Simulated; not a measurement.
## Relaxing GeSe₂

Method: DFT PBE, scalar-relativistic, plane waves, PAW. (420 eV cutoff, 6×6×6 k-mesh, Gaussian smearing of 0.10 eV, no spin polarisation)

What was changed: 3 of 3 Sn sites taken by Ge, cell and atoms relaxed.

Command:

```bash
dft run input.yaml --threads 2 --pin off --max-ram 5120MiB --backend cpu --events-out ev --progress --plain --runs-dir out
```

Input:

```yaml
crystal:
  lattice:
    - [5.4430237867, -3.1425312485, 0.0]
    - [0.0, 6.2850624969, 0.0]
    - [0.0, 0.0, 6.8818508791]
  atoms:
    - { symbol: Ge, position: [0.0, 0.0, 0.0] }
    - { symbol: Ge, position: [0.6666666667, 0.3333333333, 0.0] }
    - { symbol: Ge, position: [0.3333333333, 0.6666666667, 0.0] }
    - { symbol: Se, position: [0.3333333333, 0.3333333333, 0.779382077] }
    - { symbol: Se, position: [0.0, 0.6666666667, 0.779382077] }
    - { symbol: Se, position: [0.6666666667, 1.0, 0.779382077] }
    - { symbol: Se, position: [0.0, 0.3333333333, 0.220617923] }
    - { symbol: Se, position: [0.6666666667, 0.6666666667, 0.220617923] }
    - { symbol: Se, position: [0.3333333333, 1.0, 0.220617923] }
basis:
  ecutwfc: 420
kpoints:
  mp_grid: { grid: [6, 6, 6] }
hamiltonian:
  xc: pbe
scf:
  occupations: { method: gaussian, width: 0.1 }
output:
  forces: true
  stress: true
  eigenvalues: true
relax:
  adjacent_minimum: "off"
  f_tol: 0.015
  max_steps: 60
  cell: { stress_tol: 0.15 }
```

F is the free energy. Steps run on the plane waves of an earlier cell, but the last one, and at times one on the way, on a freshly chosen basis, so a repeated geometry can differ a little in energy.

Steps:

| step | F − F(1) (eV) | largest force component (eV/Å) | V (Å³/atom) | P (GPa) |
| --- | --- | --- | --- | --- |
| 1 | 0.0000 | 0.024 | 26.158 | 0.00 |
| 2 | 0.0027 | 0.075 | 26.343 | 0.02 |
| 3 | -0.0002 | 0.000 | 26.214 | 0.00 |
| 4 | -0.0003 | 0.000 | 26.214 | 0.00 |

Relaxed structure:

```xyz
9
Lattice="5.4473 -3.1450 0.0000 0.0000 6.2901 0.0000 0.0000 0.0000 6.8856" Properties=species:S:1:pos:R:3 pbc="T T T"
Ge    0.0000    0.0000    0.0000
Ge    3.6316    0.0000    0.0000
Ge    1.8158    3.1450    0.0000
Se    1.8158    1.0483    5.3703
Se    0.0000    4.1934    5.3703
Se    3.6316    4.1934    5.3703
Se    0.0000    2.0967    1.5153
Se    3.6316    2.0967    1.5153
Se    1.8158    5.2417    1.5153
```

It takes space group P-3m1 (No. 164, trigonal). The conventional cell has a = 3.632 Å, b = 3.632 Å, c = 6.886 Å, α = 90.00°, β = 90.00°, γ = 120.00°. Ge (site symmetry -3m) is surrounded by 6 Se at 2.59 Å. Se (site symmetry 3m) is surrounded by 3 Ge at 2.59 Å.

The run converged. Time: 68 s on 2 threads of AMD EPYC 7R43 64-Core Processor (Zen 3) (shared host), peak memory 0.92 GiB.